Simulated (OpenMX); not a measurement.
# Ag (P-1) in OpenMX: convergence with VNA

Aim: find how far VNA must go before the results for Ag settle, at PBE. This setting moves, with any that are tied to it; all else stays.

All numbers are computed with OpenMX 3.8.5; they aren't measurements. Logs are shortened: lines on timing, memory, paths and dates and some standing lists are left out, and cuts for length are marked.

## 1. The cell of the first run

The typed cell holds 1 atom: a = 2.908 Å, b = 2.895 Å, c = 2.888 Å, α = 60.16°, β = 59.06°, γ = 59.68°.

The cell isn't the ideal one: cell strained at random at fixed volume.

## 2. With VNA 1 3

File Ag.dat:

```
System.CurrrentDirectory             ./
System.Name                          Ag
DATA.PATH                            ./DFT_DATA13
level.of.stdout                      1
level.of.fileout                     0
Species.Number                       1
<Definition.of.Atomic.Species
  Ag  Ag7.0-s3p2d2           Ag_PBE13
Definition.of.Atomic.Species>

Atoms.Number                         1
Atoms.SpeciesAndCoordinates.Unit     FRAC
<Atoms.SpeciesAndCoordinates
    1  Ag   -0.0012040000    0.0003580000    0.0037090000   8.500  8.500
Atoms.SpeciesAndCoordinates>

Atoms.UnitVectors.Unit               Ang
<Atoms.UnitVectors
     0.0136830000    2.0646500000    2.0479720000
     2.0360530000    0.0035970000    2.0580590000
     2.0228570000    2.0615400000    0.0167930000
Atoms.UnitVectors>

scf.XcType                           GGA-PBE
scf.SpinPolarization                 off
scf.ElectronicTemperature            580.226
scf.energycutoff                     400.0
scf.maxIter                          100
scf.EigenvalueSolver                 band
scf.Kgrid                            9 9 9
scf.Mixing.Type                      rmm-diisk
scf.Init.Mixing.Weight               0.05
scf.Min.Mixing.Weight                0.001
scf.Max.Mixing.Weight                0.3
scf.Mixing.History                   25
scf.Mixing.StartPulay                8
scf.criterion                        1.0e-8
scf.stress.tensor                    on
MD.Type                              nomd
scf.BufferL.VNA                      1
scf.RadialF.VNA                      3
```

Potentials or basis: OpenMX 2013 PBE set, Ag7.0-s3p2d2, grid cutoff 400 Ry.

Launch:

```console
openmx Ag.dat -nt 1 > Ag.std
```

Ag.out:

```text
Required cutoff energy (Ryd) for 3D-grids = 400.0000
      Used cutoff energy (Ryd) for 3D-grids = 392.1962, 386.9487, 393.7675
  Num. of grids of a-, b-, and c-axes = 28, 28, 28

  Num.Grid1.    28
  Num.Grid2.    28
  Num.Grid3.    28

  Cell_Volume =    115.046160587989 (Bohr^3)
  GridVol     =      0.005240805420 (Bohr^3)
  Cell vectors (bohr) of the grid cell (gtv)
    gtv_a =  0.000923468596,  0.139343670083,  0.138218068296
    gtv_b =  0.137413652437,  0.000242762299,  0.138898842083
    gtv_c =  0.136523051574,  0.139133775518,  0.001133363162
    |gtv_a| =  0.196269573775
    |gtv_b| =  0.195385411793
    |gtv_c| =  0.194930848285

***********************************************************

***********************************************************
                  SCF history at MD= 1
***********************************************************

   SCF=   1  NormRD=  1.000000000000  Uele= -16.067879529984
   SCF=   2  NormRD=  0.676714667602  Uele= -16.148349262461
   SCF=   3  NormRD=  0.521114142524  Uele= -16.269871969161
   SCF=   4  NormRD=  0.257707849389  Uele= -16.499514159461
   SCF=   5  NormRD=  0.134668239517  Uele= -16.637164745166
   SCF=   6  NormRD=  0.093160089360  Uele= -16.680520651876
   SCF=   7  NormRD=  0.066378256101  Uele= -16.696678055692
   SCF=   8  NormRD=  0.046988752859  Uele= -16.704009685262
   SCF=   9  NormRD=  0.003534149163  Uele= -16.713155041904
   SCF=  10  NormRD=  0.000399044597  Uele= -16.715906551066
   SCF=  11  NormRD=  0.000022070575  Uele= -16.715719136814
   SCF=  12  NormRD=  0.000000976207  Uele= -16.715737894524
   SCF=  13  NormRD=  0.000000209995  Uele= -16.715738768973
   SCF=  14  NormRD=  0.000000028822  Uele= -16.715738667715
   SCF=  15  NormRD=  0.000000004178  Uele= -16.715738646149
   SCF=  16  NormRD=  0.000000000149  Uele= -16.715738642534

***********************************************************
        Total energy (Hartree) at MD = 1
***********************************************************

  Uele.        -16.715738642534

  Ukin.         50.234292355012
  UH0.       -1424.535379910707
  UH1.           0.006112990430
  Una.         -37.657624275727
  Unl.         -12.325659182719
  Uxc0.         -7.995891364584
  Uxc1.         -7.995891364584
  Ucore.      1326.003735777595
  Uhub.          0.000000000000
  Ucs.           0.000000000000
  Uzs.           0.000000000000
  Uzo.           0.000000000000
  Uef.           0.000000000000
  UvdW           0.000000000000
  Utot.       -114.266304975284

  Note:
[... 19 lines left out ...]
  (see also PRB 72, 045121(2005) for the energy contributions)

  Chemical potential (Hartree)      -0.195727003921

***********************************************************
           Eigenvalues (Hartree) of SCF KS-eq.
***********************************************************

   Chemical Potential (Hatree) =  -0.19572700392059
   Number of States            =  16.99999999999994
   Eigenvalues
              Up-spin           Down-spin

   kloop=0
   k1=  -0.44444 k2=  -0.44445 k3=  -0.44444

    1   -2.19309706790427  -2.19309706790427
    2   -2.18846922494157  -2.18846922494157
    3   -2.18826118092408  -2.18826118092408
    4   -0.38490588189728  -0.38490588189728
    5   -0.33038627276785  -0.33038627276785
    6   -0.32449645929421  -0.32449645929421
    7   -0.26420648793019  -0.26420648793019
    8   -0.26306274750745  -0.26306274750745
    9   -0.18286165145236  -0.18286165145236
   10   -0.00308065491295  -0.00308065491295
   11    0.60603842548283   0.60603842548283
   12    0.63430131998703   0.63430131998703
   13    0.82518713518793   0.82518713518793
   14    1.27047374193777   1.27047374193777
   15    1.36562519256784   1.36562519256784
   [... 4 higher levels ...]

   kloop=1
   k1=  -0.44444 k2=  -0.44445 k3=  -0.33333

    1   -2.19247534145144  -2.19247534145144
    2   -2.18844012166044  -2.18844012166044
    3   -2.18834096381136  -2.18834096381136
    4   -0.37690479216630  -0.37690479216630
    5   -0.33219165757609  -0.33219165757609
    6   -0.32055566671547  -0.32055566671547
    7   -0.29493914126671  -0.29493914126671
    8   -0.26263880908175  -0.26263880908175
    9   -0.18144029295648  -0.18144029295648
   10    0.04646008585039   0.04646008585039
   11    0.53784746335814   0.53784746335814
   12    0.54845804655917   0.54845804655917
   13    0.90819177098859   0.90819177098859
   14    1.00249877437009   1.00249877437009
   15    1.31802558985872   1.31802558985872
   [... 4 higher levels ...]

   [... 362 further k-points ...]

   kloop=364
   k1=   0.00000 k2=  -0.00000 k3=   0.00000

    1   -2.18724135031432  -2.18724135031432
    2   -2.18704304896010  -2.18704304896010
    3   -2.18693470868600  -2.18693470868600
    4   -0.43498184698075  -0.43498184698075
    5   -0.33029017509305  -0.33029017509305
    6   -0.32836905501524  -0.32836905501524
    7   -0.32439409517933  -0.32439409517933
    8   -0.29230440519228  -0.29230440519228
    9   -0.28829838691637  -0.28829838691637
   10    0.76670138715730   0.76670138715730
   11    0.78388201198899   0.78388201198899
   12    0.79679053893034   0.79679053893034
   13    1.17055557111960   1.17055557111960
   14    1.47397014149568   1.47397014149568
   15    1.56880602108337   1.56880602108337
   [... 4 higher levels ...]

***********************************************************
                   Mulliken populations
***********************************************************

  Total spin moment (muB)   0.000000000

                    Up spin      Down spin     Sum           Diff
      1   Ag      8.500000000  8.500000000  17.000000000   0.000000000

 Sum of MulP: up   =     8.50000 down          =     8.50000
              total=    17.00000 ideal(neutral)=    17.00000

  Decomposed Mulliken populations

    1   Ag          Up spin      Down spin     Sum           Diff
            multiple
  s           0    0.734658412  0.734658412   1.469316825   0.000000000
   sum over m      0.734658412  0.734658412   1.469316825   0.000000000
  s           1   -0.041415814 -0.041415814  -0.082831628   0.000000000
   sum over m     -0.041415814 -0.041415814  -0.082831628   0.000000000
  s           2   -0.003815353 -0.003815353  -0.007630705   0.000000000
   sum over m     -0.003815353 -0.003815353  -0.007630705   0.000000000
   sum over m+mul  0.689427246  0.689427246   1.378854491   0.000000000
  px          0    0.999908446  0.999908446   1.999816892   0.000000000
  py          0    0.999968524  0.999968524   1.999937049   0.000000000
  pz          0    0.999942950  0.999942950   1.999885900   0.000000000
   sum over m      2.999819920  2.999819920   5.999639840   0.000000000
  px          1    0.029330974  0.029330974   0.058661948   0.000000000
  py          1    0.044511818  0.044511818   0.089023635   0.000000000
  pz          1    0.043694225  0.043694225   0.087388449   0.000000000
   sum over m      0.117537017  0.117537017   0.235074033   0.000000000
   sum over m+mul  3.117356937  3.117356937   6.234713873   0.000000000
  d3z^2-r^2   0    0.975248242  0.975248242   1.950496484   0.000000000
  dx^2-y^2    0    0.975730610  0.975730610   1.951461221   0.000000000
  dxy         0    0.964832284  0.964832284   1.929664567   0.000000000
  dxz         0    0.963785034  0.963785034   1.927570068   0.000000000
  dyz         0    0.965368987  0.965368987   1.930737975   0.000000000
   sum over m      4.844965158  4.844965158   9.689930315   0.000000000
  d3z^2-r^2   1   -0.043838130 -0.043838130  -0.087676260   0.000000000
  dx^2-y^2    1   -0.050757433 -0.050757433  -0.101514867   0.000000000
  dxy         1   -0.020106898 -0.020106898  -0.040213795   0.000000000
  dxz         1   -0.020190609 -0.020190609  -0.040381217   0.000000000
  dyz         1   -0.016856270 -0.016856270  -0.033712540   0.000000000
   sum over m     -0.151749340 -0.151749340  -0.303498679   0.000000000
   sum over m+mul  4.693215818  4.693215818   9.386431636   0.000000000

***********************************************************
       xyz-coordinates (Ang) and forces (Hartree/Bohr)
***********************************************************

<coordinates.forces
  1
    1    Ag     0.02190   2.06981   2.04631  -0.000184735014 -0.000138067344  0.000171051569
coordinates.forces>

***********************************************************
       Fractional coordinates of the final structure
***********************************************************

     1     Ag     0.99879600000000   0.00035800000000   0.00370900000000
```

Ag.std:

```text
*******************************************************
 Welcome to OpenMX   Ver. 3.8.5
 Copyright (C), 2002-2014, T. Ozaki
 OpenMX comes with ABSOLUTELY NO WARRANTY.
 This is free software, and you are welcome to
 redistribute it under the constitution of the GNU-GPL.
*******************************************************
[... 204 lines left out ...]
  Uzs   =       0.000000000000
  Uzo   =       0.000000000000
  Uef   =       0.000000000000
  UvdW  =       0.000000000000
  Utot  =    -114.266304975284

*******************************************************
             MD or geometry opt. at MD = 1
*******************************************************

outputting data on grids to files...

The calculation was normally finished.
```

It took 31 s on 1 thread of Intel Xeon Platinum 8488C (Sapphire Rapids), shared host; peak memory 0.36 GiB.

Results:

* Free energy: -3109.3482 eV
* Pressure: -794.1 GPa
* Band gap on the k mesh: none (metal or under the smearing width)

## 3. With VNA 2 4

Ag.dat, as its differences from that of step 2:

```diff
@@ -39,3 +39,3 @@
 MD.Type                              nomd
-scf.BufferL.VNA                      1
-scf.RadialF.VNA                      3
+scf.BufferL.VNA                      2
+scf.RadialF.VNA                      4
```

Potentials or basis: OpenMX 2013 PBE set, Ag7.0-s3p2d2, grid cutoff 400 Ry.

Launch:

```console
openmx Ag.dat -nt 1 > Ag.std
```

It took 30 s on 1 thread of Intel Xeon Platinum 8488C (Sapphire Rapids), shared host; peak memory 0.37 GiB.

Results:

```yaml
Free_energy: -3105.2994 eV
Pressure: 8.8 GPa
Band_gap_on_the_k_mesh: none (metal or under the smearing width)
```

## 4. With VNA 3 6

Ag.dat, as its differences from that of step 3:

```diff
@@ -39,3 +39,3 @@
 MD.Type                              nomd
-scf.BufferL.VNA                      2
-scf.RadialF.VNA                      4
+scf.BufferL.VNA                      3
+scf.RadialF.VNA                      6
```

Launch:

```console
openmx Ag.dat -nt 1 > Ag.std
```

Wall time 31 s (1 thread of Intel Xeon Platinum 8488C (Sapphire Rapids), shared host); peak memory 0.37 GiB.

Results:

```yaml
Free_energy: -3105.3242 eV
Pressure: 8.3 GPa
Band_gap_on_the_k_mesh: none (metal or under the smearing width)
```

## 5. With VNA 4 8

Ag.dat, as its differences from that of step 4:

```diff
@@ -39,3 +39,3 @@
 MD.Type                              nomd
-scf.BufferL.VNA                      3
-scf.RadialF.VNA                      6
+scf.BufferL.VNA                      4
+scf.RadialF.VNA                      8
```

Launch:

```console
openmx Ag.dat -nt 1 > Ag.std
```

Wall time 33 s (1 thread of Intel Xeon Platinum 8488C (Sapphire Rapids), shared host); peak memory 0.42 GiB.

What came out:

| Item | Value |
| --- | --- |
| Free energy | -3105.3374 eV |
| Pressure | 7.8 GPa |
| Band gap on the k mesh | none (metal or under the smearing width) |

## 6. With VNA 5 10

Ag.dat, as its differences from that of step 5:

```diff
@@ -39,3 +39,3 @@
 MD.Type                              nomd
-scf.BufferL.VNA                      4
-scf.RadialF.VNA                      8
+scf.BufferL.VNA                      5
+scf.RadialF.VNA                      10
```

Potentials or basis: OpenMX 2013 PBE set, Ag7.0-s3p2d2, grid cutoff 400 Ry.

Launch:

```console
openmx Ag.dat -nt 1 > Ag.std
```

It took 34 s on 1 thread of Intel Xeon Platinum 8488C (Sapphire Rapids), shared host; peak memory 0.4 GiB.

What came out:

```yaml
Free_energy: -3105.3386 eV
Pressure: 7.9 GPa
Band_gap_on_the_k_mesh: none (metal or under the smearing width)
```

## 7. With VNA 6 12

Ag.dat, as its differences from that of step 6:

```diff
@@ -39,3 +39,3 @@
 MD.Type                              nomd
-scf.BufferL.VNA                      5
-scf.RadialF.VNA                      10
+scf.BufferL.VNA                      6
+scf.RadialF.VNA                      12
```

Launch:

```console
openmx Ag.dat -nt 1 > Ag.std
```

Run time: 38 s. Hardware: 1 thread of Intel Xeon Platinum 8488C (Sapphire Rapids), shared host; peak memory 0.46 GiB.

Results:

```yaml
Free_energy: -3105.3435 eV
Pressure: 7.8 GPa
Band_gap_on_the_k_mesh: none (metal or under the smearing width)
```

## 8. With VNA 6 16

Ag.dat, as its differences from that of step 7:

```diff
@@ -40,2 +40,2 @@
 scf.BufferL.VNA                      6
-scf.RadialF.VNA                      12
+scf.RadialF.VNA                      16
```

Launch:

```console
openmx Ag.dat -nt 1 > Ag.std
```

It took 41 s on 1 thread of Intel Xeon Platinum 8488C (Sapphire Rapids), shared host; peak memory 0.52 GiB.

The run converged. Its results:

| Item | Value |
| --- | --- |
| Free energy | -3105.3472 eV |
| Pressure | 7.8 GPa |
| Band gap on the k mesh | none (metal or under the smearing width) |

## 9. The series at a glance

| VNA | energy less the tightest run, at zero smearing (meV/atom) | pressure (GPa) | SCF cycles | CPU time (s) | peak memory (GiB) |
| --- | --- | --- | --- | --- | --- |
| 1 3 | -3999.61 | -794.09 | 16 | 31 | 0.36 |
| 2 4 | 47.80 | 8.81 | 15 | 30 | 0.37 |
| 3 6 | 23.00 | 8.32 | 15 | 31 | 0.37 |
| 4 8 | 9.80 | 7.82 | 15 | 33 | 0.42 |
| 5 10 | 8.53 | 7.90 | 15 | 34 | 0.4 |
| 6 12 | 3.65 | 7.84 | 15 | 38 | 0.46 |
| 6 16 | 0.00 | 7.81 | 15 | 41 | 0.52 |

Against the tightest run, the pressure stays within 0.1 GPa from 4 8 on. Not settled before the last step: the energy (to 1 meV/atom). The tightest run that finished is the yardstick and may itself not be fully converged.

Caveats: the basis of atomic orbitals isn't converged, which shifts pressures, moduli and gaps.
